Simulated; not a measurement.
IrO2:

```xyz
12
Lattice="4.9034 0.0000 0.0000 0.0000 4.9034 0.0000 0.0000 0.0000 4.9034" Properties=species:S:1:pos:R:3 pbc="T T T"
Ir    0.0000    0.0000    0.0000
Ir    0.0000    2.4517    2.4517
Ir    2.4517    0.0000    2.4517
Ir    2.4517    2.4517    0.0000
O     1.7155    1.7155    1.7155
O     3.1879    4.1672    0.7362
O     0.7362    3.1879    4.1672
O     4.1672    0.7362    3.1879
O     3.1879    3.1879    3.1879
O     1.7155    0.7362    4.1672
O     4.1672    1.7155    0.7362
O     0.7362    4.1672    1.7155
```

Measurements of this composition are mostly on another form, of space group No. 136.

* Program: an electronic-structure code
* Task: relaxation of cell and atoms
* Functional: BLYP
* Dispersion: D4
* Potentials or basis: built-in PAW
* Cutoff: 420 eV (not typed: the program's choice for these potentials)
* k mesh: 6 × 6 × 6
* Occupations: fermi-dirac, width 0.05 eV
* Spin: no spin polarisation

At the start: volume 9.82 Å³/atom.

Problem. Where does the relaxation end?

Solution. It ends after 6 steps and the volume is 9.98 Å³/atom (+1.6 %); space group Pa-3 (No. 205, to 0.05 Å).

The path:
```
step  energy change (eV)  largest force (eV/Å)  volume (Å³)
   1              0.0000                0.0262       117.89
   2             -0.0143                0.0132       119.72
   3             -0.0148                0.0007       119.66
   4             -0.0265                0.0007       119.66
   5             -0.0261                0.0001       119.72
   6             -0.0275                0.0001       119.72
```

Final structure:
```
Ir O
1.0
     4.92858    0.00000    0.00000
     0.00000    4.92858    0.00000
     0.00000    0.00000    4.92858
Ir O
4 8
Direct
  0.00000 0.00000 0.00000
  0.00000 0.50000 0.50000
  0.50000 0.00000 0.50000
  0.50000 0.50000 0.00000
  0.34980 0.34980 0.34980
  0.65020 0.84980 0.15020
  0.15020 0.65020 0.84980
  0.84980 0.15020 0.65020
  0.65020 0.65020 0.65020
  0.34980 0.15020 0.84980
  0.84980 0.34980 0.15020
  0.15020 0.84980 0.34980
```

Caveat: the plane-wave basis is chosen anew once the cell has moved, so the energies of steps on either side of that aren't comparable; the pressure holds a Pulay correction of +1.0 GPa for the finite cutoff; pairwise dispersion overbinds metals, which lowers pressure and volume; the PAW data sets come from PBE, with cores solved anew for the run's functional, which leaves a small shift of forces and pressure.

Timing: a run of the BLYP+D4 cell relaxation behind this (12 atoms in its input) took 26 s (wall time) on 4 threads of Arm Neoverse V1, with a peak memory of 0.58 GiB. Launch command: `dft run input.yaml --threads 4 --pin off --max-ram 11264MiB --backend cpu --events-out ev --progress --plain --runs-dir out`. The host was shared with other jobs. The program was a development build.
